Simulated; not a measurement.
**Ba3W2O9: ¹³⁵Ba nuclear quadrupole resonance**

Cell: a structure deposited in the COD whose atoms were relaxed with PBE, the cell held.

Space group R-3c:H (No. 167); a = 10.1300, c = 13.9600 Å, γ = 120.00°.

| site | Wyckoff | site symmetry | x | y | z |
| --- | --- | --- | --- | --- | --- |
| Ba | 18e | .2 | 0.3382 | 0.3333 | 0.5833 |
| W | 12c | 3. | 0.0000 | 0.0000 | 0.6446 |
| O11 | 36f | 1 | 0.5048 | 0.3346 | 0.4221 |
| O23 | 18e | .2 | 0.1467 | 0.0000 | 0.2500 |

One atom of each set is listed; the run and its k-mesh use a cell of 28 atoms with edges of 7.47, 7.47, 7.47 Å.

Computed with an electronic-structure code: DFT, PBE, plane waves and PAW, scalar-relativistic, 420 eV cutoff, Γ-centred 3×3×3 k-points, Fermi–Dirac smearing 0.02 eV.

¹³⁵Ba: I = 3/2, Q = 153.0 mb (year-2017 value). Static lattice, zero field.

Question: At which frequencies do the ¹³⁵Ba NQR lines lie?

Answer: For I = 3/2 there is one line, ν = (|C_Q|/2)(1 + η²/3)^½.

```
site  atoms  V_zz (10²¹ V/m²)  C_Q (MHz)     η  line frequencies (MHz)
  Ba      6              2.14       7.92  0.77                    4.33
```

Question: And for 137Ba (I = 3/2, Q = 236.0 mb) on Ba?

Answer: C_Q scales with Q to 12.2 MHz, with lines at 6.68 MHz.

Without spin–orbit coupling (the program notes it for Ba) the gradients can shift by some per cent, and by up to a factor of two, as the program warns. The database positions were far from equilibrium, so the relaxed structure may not be the compound's real one.

The relaxation (7 steps) took 3.9 min of wall time (4 min of CPU time) and 0.87 GiB at its peak, on 1 thread of Arm Neoverse V1 (aarch64; 8 cores open to the job, memory cap 3.0 GiB, no GPU), a shared host with a load of 0.7 a core.
